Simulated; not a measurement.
CaZn₂Sb₂ (started from an entry of an open crystallographic database), relaxed with r2SCAN in a PAW code. It is trigonal, P-3m1 (No. 164); a = 4.441 Å, c = 7.460 Å in the conventional setting, 25.48 Å³ an atom. Ca is surrounded by 6 Sb at 3.21 Å; Zn is surrounded by 4 Sb at 2.69–2.79 Å; Sb is surrounded by 4 Zn at 2.69–2.79 Å and 3 Ca at 3.21 Å.

The axes x, y and z are those of this cell:
```yaml
crystal:
  lattice:
    - [4.44101, 0.00000, 0.00000]
    - [-2.22050, 3.84602, 0.00000]
    - [0.00000, 0.00000, 7.45970]
  atoms:
    - { symbol: Ca, position: [0.00000, 0.00000, 0.00000] }
    - { symbol: Zn, position: [0.33333, 0.66667, 0.63209] }
    - { symbol: Zn, position: [0.66667, 0.33333, 0.36791] }
    - { symbol: Sb, position: [0.33333, 0.66667, 0.25856] }
    - { symbol: Sb, position: [0.66667, 0.33333, 0.74144] }
```

Unstrained: HSE06 gives a direct gap of 0.476 eV at Γ. Meshes: HSE06 6×6×2. Strains are changes of length per length. After each strain the atoms were relaxed again with r2SCAN within the symmetry that the strain leaves, so tilts or polar shifts that break it weren't tested; points keep the names that they have in the unstrained zone. The values are computed, spin-unpolarised, and not measurements.

Problem. Apply uniaxial -2.68 % along y, other directions held. How far does the gap move, against the unstrained cell?

Solution. HSE06: the gap goes from 0.476 to 0.330 eV (-0.146 eV); it turns from direct (Γ) to indirect (Γ → M [(0, 1/2, 0)]); the M points, equivalent before, split by 308 meV, and the conduction bottom lies at those like (0, 1/2, 0); with HSE06 the top three valence levels at Γ, grouped 2+1 from the top over 66 meV, become 1+1+1 over 269 meV.

Problem. Apply uniaxial +2.95 % along x, other directions held. How far does the gap move, against the unstrained cell?

Solution. HSE06: the gap goes from 0.476 to 0.347 eV (-0.129 eV); with HSE06 the top three valence levels at Γ, grouped 2+1 from the top over 66 meV, become 1+1+1 over 146 meV.

No spin-orbit coupling is included; it can move band edges with weight on the heavy atoms by tenths of an eV.

The meshes of the hybrids are coarse, so their gaps aren't converged to the digits shown.

The splittings at Γ are without spin-orbit coupling, which regroups them where it is of like size or larger.

Time and hardware: 3 timed runs behind this (HSE06 single point; inputs of 5 atoms) took 4.4 to 7.1 min of wall time each, on 4 threads of Intel Xeon at 2.5 GHz (Skylake/Cascade Lake). Launch command: `dft run input.yaml --threads 4 --pin off --max-ram 4608MiB --backend cpu --events-out ev --progress --plain --runs-dir out`. The hosts were shared, and the program was a development build.
